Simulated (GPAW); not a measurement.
Runs of GPAW 26.7.0 on TiMo. It takes space group Cmmm (No. 65, orthorhombic). Conventional cell: a = 3.187 Å, b = 4.721 Å, c = 4.251 Å, α = 90.00°, β = 90.00°, γ = 90.00°. Mo (site symmetry mmm) is surrounded by 4 Ti at 2.66 Å and 4 Mo at 2.85 Å. Ti (site symmetry mmm) has 4 Mo at 2.66 Å and 4 Ti at 2.85 Å as nearest neighbours. The cell comes from a database or a generator and needn't be the stable form of this composition.

| level | potentials or basis | eigensolver | gap on the mesh (eV) | pressure (GPa) |
| --- | --- | --- | --- | --- |
| LDA | the program's PAW data sets (release 1.2.1) made for this functional, pw | - | none | -11.7 |
| AM05 | PAW data sets generated in the run's folder for this functional, pw | - | none | (a) |
| r2SCAN | GPAW PAW data sets (gpaw-data 1.2.1), pw | - | none | -1.5 |
| RPBE | the program's PAW data sets (release 1.2.1) made for this functional, pw | - | none | 3.1 |
| BLYP | PAW data sets generated in the run's folder for this functional, pw | davidson | none | (b) |

Alike in all rows: task single point; no spin polarisation; cell as given; k mesh 10 × 10 × 6; cutoff (eV) 600; smearing fermi-dirac 0.05 eV.

Estimate the missing entries.

(a) -7.2; (b) 5.0.

Caveats: the PAW data sets were made with another functional, which shifts forces and pressure a little (some runs).

A k mesh can miss the band edges, and the runs leave out spin-orbit coupling on Mo.

A gap of «none» marks a metal or a gap under the smearing width.

Runs at the PBE level aren't shown here.

Wall time of the runs with 2 atoms in the input: BLYP single point, 32 s; RPBE single point, 39 s; AM05 single point, 41 s; LDA single point, 42 s; r2SCAN single point, 1.9 min. They ran on one thread of Intel Xeon 6975P-C (Granite Rapids). The times give a sense of scale, and aren't a controlled comparison. The hosts were shared, so the times are rough.
